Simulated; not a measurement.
Method: DFT PBE, scalar-relativistic, plane waves, PAW, and for the lanthanide a 4f-in-core norm-conserving potential. All cells share a 630 eV cutoff and Γ-centred k meshes spaced about 0.3 Å⁻¹ or finer (0.25 for metals, 2π included). No spin polarisation.

All energies are static (0 K, no zero-point motion).

Two forms of DyCu were relaxed alike.

A. Space group Pm-3m (No. 221), cubic, a = 3.462 Å. Dy is surrounded by 8 Cu at 3.00 Å and 6 Dy at 3.46 Å; Cu is surrounded by 8 Dy at 3.00 Å and 6 Cu at 3.46 Å.

B. Space group P-6m2 (No. 187), hexagonal, a = 3.796 Å, c = 3.730 Å. Dy has 6 Cu at 2.88 Å and 8 Dy at 3.73–3.80 Å; Cu is surrounded by 6 Dy at 2.88 Å.

Problem. Which form is favoured at zero pressure, and by what margin per atom?

Solution. A is lower, by 219 meV/atom. A has the caesium chloride type, space group Pm-3m (No. 221), 20.8 Å³/atom and no gap on its mesh; B has the tungsten carbide type, space group P-6m2 (No. 187), 23.3 Å³/atom and no gap. Counting all near atoms (those within 1.25 times the shortest distance at each site; a plus sign parts nearer from farther groups), A has Dy 8+6, Cu 8+6 and B has Dy 6, Cu 6. The denser one is the lower, and pressure would at first widen the difference. Both come from trial cells of a structure search. A has the structure into which a cell as deposited in COD relaxes.

With atoms moved at random, A came back. B had no clear such test and can be a saddle point.

The lanthanide is trivalent by construction, without f bands, f moments or other valences.

Wall times, where recorded: PBE cell relaxation (4 runs, 2 atoms), 38 s to 1.9 min each on one thread; PBE phonon run, 25 min on 3 threads. They ran on Arm Neoverse V2. Launch command of the longest: `dft run input.yaml --threads 3 --pin off --max-ram 8448MiB --backend cpu --events-out ev --progress --plain --runs-dir out`. The times give a sense of scale, and aren't a controlled comparison. The hosts were shared, and the program was a development build.
